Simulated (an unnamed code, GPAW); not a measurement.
This is a calculation of ZrTiN2 for GPAW 26.7.0 (ASE script). The cell comes from a database or a generator and needn't be the stable form of this composition.

File run.py:

```python
from ase import Atoms
from ase.dft.bandgap import bandgap
from ase.io import write
from ase.units import GPa
from gpaw import GPAW, PW, setup_paths

setup_paths.insert(0, '.')

atoms = Atoms(['Zr', 'Ti', 'N', 'N'],
              cell=[[1.5739121241, 0.9086985885, 5.1181518042],
                    [-1.5739121241, 0.9086985885, 5.1181518042],
                    [0.0, -1.8173971771, 5.1181518042]],
              scaled_positions=[[0.5, 0.5, 0.5],
                                [0.0, 0.0, 0.0],
                                [0.256326, 0.256326, 0.256326],
                                [0.743674, 0.743674, 0.743674]],
              pbc=True)

calc = GPAW(mode=PW(800),
            xc='PBEsol',
            kpts={'size': (10, 10, 10), 'gamma': True},
            occupations={'name': 'fermi-dirac', 'width': 0.05},
            nbands=33,
            convergence={'density': 1e-05, 'energy': 1e-05},
            maxiter=150,
            txt='gpaw.txt')
atoms.calc = calc
energy = atoms.get_potential_energy()
forces = atoms.get_forces()
stress = atoms.get_stress()
calc.write('gs.gpw')
write('result.traj', atoms)
print(f'Energy: {energy:.6f} eV')
print('Forces (eV/A):')
print(forces.round(4))
print('Stress (GPa):', (stress / GPa).round(3))
print('Fermi level:', round(calc.get_fermi_level(), 4), 'eV')
print(f'Gap: {bandgap(calc)[0]:.4f} eV, direct: {bandgap(calc, direct=True)[0]:.4f} eV')
```

Potentials or basis: PAW data sets generated in the run's folder for this functional, pw.

The run is started by

```console
$ gpaw-setup -f PBEsol N Ti Zr
$ OMP_NUM_THREADS=1 python run.py
```

Q: Set up the same calculation for the unnamed code. Potentials or basis there: all-electron LAPW, scalar-relativistic.

A: As run (cutoffs and basis follow the program's own potentials, and thresholds, step limits or extra output files can differ):

Contents of input.yaml:

```yaml
crystal:
  lattice:
    - [1.5739121241, 0.9086985885, 5.1181518042]
    - [-1.5739121241, 0.9086985885, 5.1181518042]
    - [0.0, -1.8173971771, 5.1181518042]
  atoms:
    - { symbol: Zr, position: [0.5, 0.5, 0.5] }
    - { symbol: Ti, position: [0.0, 0.0, 0.0] }
    - { symbol: "N", position: [0.256326, 0.256326, 0.256326] }
    - { symbol: "N", position: [0.743674, 0.743674, 0.743674] }
kpoints:
  mp_grid: { grid: [10, 10, 10] }
scf:
  occupations: { method: fermi_dirac, width: 0.05 }
hamiltonian:
  xc: pbesol
  pseudopotentials: { kind: all_electron, lapw: { basis_error: 0.001 } }
output:
  forces: true
  stress: true
  eigenvalues: true
  populations: true
```

Potentials or basis: all-electron LAPW, scalar-relativistic.

Run with:

```bash
$ dft run input.yaml --threads 2 --pin off --max-ram 8192MiB --backend cpu --events-out ev --progress --plain --runs-dir out
```

Both were run:

|  | GPAW | unnamed code |
| --- | --- | --- |
| Pressure | -11.3 GPa | -10.3 GPa |

Where the unnamed code's input types no cutoff or centring, it takes its own default and a Γ-centred mesh.

The cell lies far from this level's equilibrium.

Pressure is positive in compression.

Wall-clock, with 4 atoms in the input: PBEsol single point in the unnamed code, 35 s on 2 threads, on Arm Neoverse V2. The hosts were shared with other jobs. The unnamed code was a development build.
